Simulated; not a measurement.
**Calculated with an electronic-structure code: CaTl$_{3}$, relaxation**

The command:

```bash
dft run input.yaml --threads 1 --pin off --max-ram 2560MiB --backend cpu --events-out ev --progress --plain --runs-dir out
```

Input:

```yaml
crystal:
  lattice:
    - [4.746356, 0.0, 0.0]
    - [0.0, 4.746356, 0.0]
    - [0.0, 0.0, 4.746356]
  atoms:
    - { symbol: Ca, position: [0.0, 0.0, 0.0] }
    - { symbol: Tl, position: [0.0, 0.5, 0.5] }
    - { symbol: Tl, position: [0.5, 0.0, 0.5] }
    - { symbol: Tl, position: [0.5, 0.5, 0.0] }
  symmetry: { tolerance: 0.0003 }
kpoints:
  mp_grid: { grid: [4, 4, 4], shift: [0, 0, 0] }
magnetization:
  spin_polarized: false
scf:
  occupations: { method: fermi_dirac, width: 0.0684 }
  initial_density: { chi_scale: 0.3 }
hamiltonian:
  pseudopotentials: { kind: paw }
  xc: pbe
  dispersion: d3bj
basis:
  ecutwfc: 420
output:
  forces: true
  stress: true
  eigenvalues: true
  write_density: true
  write_potential: true
  elf: true
  volumetric_format: npy
relax:
  max_steps: 40
  cell: {}
```

Origin of the cell: a database entry, scaled a little.

Output (shortened):

```
SCF iter   1: F=—  HF=-36158.858719 eV  Δρ=1.21e-1  dr2=4.44e1
SCF iter   2: F=—  HF=-36152.097128 eV  Δρ=2.28e-2  dr2=6.70e-1  defer=2
SCF iter   3: F=—  HF=-36151.829470 eV  Δρ=1.26e-2  dr2=2.97e-1
SCF iter   4: F=—  HF=-36151.722413 eV  Δρ=4.48e-3  dr2=7.27e-2
SCF iter   5: F=—  HF=-36151.701639 eV  Δρ=1.56e-3  dr2=1.02e-2
SCF iter   6: F=—  HF=-36151.698871 eV  Δρ=7.45e-4  dr2=1.80e-3
SCF iter   7: F=—  HF=-36151.698293 eV  Δρ=2.17e-4  dr2=1.41e-4
SCF iter   8: F=—  HF=-36151.698247 eV  Δρ=4.54e-5  dr2=5.47e-6
SCF iter   9: F=—  HF=-36151.698219 eV  Δρ=1.45e-5  dr2=6.17e-7
SCF iter  10: F=-36151.698219 eV  HF=-36151.698219 eV  Δρ=1.73e-6  dr2=2.94e-9
relax step   1: F+E_penalty+E_count = -36151.698219 eV  Δ(F+E_penalty+E_count) = +0.000e0 eV  max|allowed force component| = 0.0 eV/Å  Δτ_max = 0.0000 Å  P = +1.058 GPa  Ω = 106.925 Å³  (10 S […]
relax step   2: F+E_penalty+E_count = -36151.706571 eV  Δ(F+E_penalty+E_count) = -8.353e-3 eV  max|allowed force component| = 0.0 eV/Å  Δτ_max = 0.0000 Å  P = -0.027 GPa  Ω = 109.841 Å³  ener […]
relax step   3: F+E_penalty+E_count = -36151.707213 eV  Δ(F+E_penalty+E_count) = -6.418e-4 eV  max|allowed force component| = 0.0 eV/Å  Δτ_max = 0.0000 Å  P = -0.029 GPa  Ω = 109.841 Å³  stress off target by 2.92e-2 GPa […]
SCF 3 converged in 6 iterations: F = -36151.707213 eV  dr2 = 2.83e-12
basis re-selected at this cell: Δ(F+E_penalty+E_count) = -6.418e-4 eV, ΔP = -0.002 GPa vs the last step (what re-selecting the basis moved, of the pressure what is left beyond the Pulay corre […]
SCF converged after 6 iterations
Free energy (F): -36151.707213 eV
Harris-Foulkes:  -36151.707213 eV  (|F-HF|=2.91e-11)
Internal energy: -36151.663560 eV  (E = F + TS)
E sigma→0 (E₀):  -36151.685386 eV
Entropy (-TS):   -0.043653 eV (-10.913 meV/atom)
Fermi energy:    10.327216 eV
--- Per-component energies (eV) ---
  E_band       = -97.619799
  E_kinetic    = 1282.652505
  E_local      = -3298.222395  (includes V_loc(G=0)·N_el)
  E_nonlocal   = 1013.953209
  E_hartree    = 1194.798092
  E_xc         = -829.751240
  E_vxc        = -598.634267  (∫ρ·V_xc dr)
  E_paw        = -31353.414600  (= ΣΔE_a)
  E_vpaw       = -886.965095  (= ΣTr[D̂ρ^β])
  E_aug_tail   = 0.000096  (compensation charges beyond the density's cutoff)
  E_ewald      = -4160.264688
  E_disp       = -1.414537  (pairwise vdW)
  E_smearing   = -0.043653  (= −TS)
  Σ components = -36151.707213   (vs F -36151.707213, Δ=0.00e0)
--- Forces (eV/Å), atoms counted from 1 ---
  atom   1  Ca     0.000000     0.000000    -0.000000
  atom   2  Tl     0.000000    -0.000000     0.000000
  atom   3  Tl    -0.000000     0.000000     0.000000
  atom   4  Tl    -0.000000     0.000000     0.000000
  max |Σ_I F_I| component: 0.0 eV/Å
--- Stress (GPa, compression-positive) ---
       -0.029244       0.000000      -0.000000
       -0.000000      -0.029244       0.000000
       -0.000000       0.000000      -0.029244
  P = ⅓ Tr σ = -0.0292 GPa (-0.292 kbar)
--- Relaxed structure (2 steps of the walk, 2 accepted, 1 SCFs on fresh bases) ---
  F+E_penalty+E_count = -36151.707213 eV   max|allowed force component| = 0.0 eV/Å   (the final SCF, on the basis selected at the relaxed cell)
  cell:  # Å, volume = 109.8407 Å³
    - [4.789106, 0.0, 0.0]
    - [0.0, 4.789106, 0.0]
    - [0.0, 0.0, 4.789106]
  atoms:
    - { symbol: Ca, position: [0.0, 0.0, 0.0] }
    - { symbol: Tl, position: [0.0, 0.5, 0.5] }
    - { symbol: Tl, position: [0.5, 0.0, 0.5] }
    - { symbol: Tl, position: [0.5, 0.5, 0.0] }
```

Caveats: no moments, though an odd count or open d shells may carry them; no spin-orbit coupling, though heavy elements are present; the k mesh is coarse if the cell is a metal; the relaxation held the start's symmetry, so the end may be a saddle point.

The run took 4.8 s on 1 thread of AMD EPYC 7R13 Processor (Zen 3), on a shared host, peak memory 0.39 GiB, from the program's own first density.
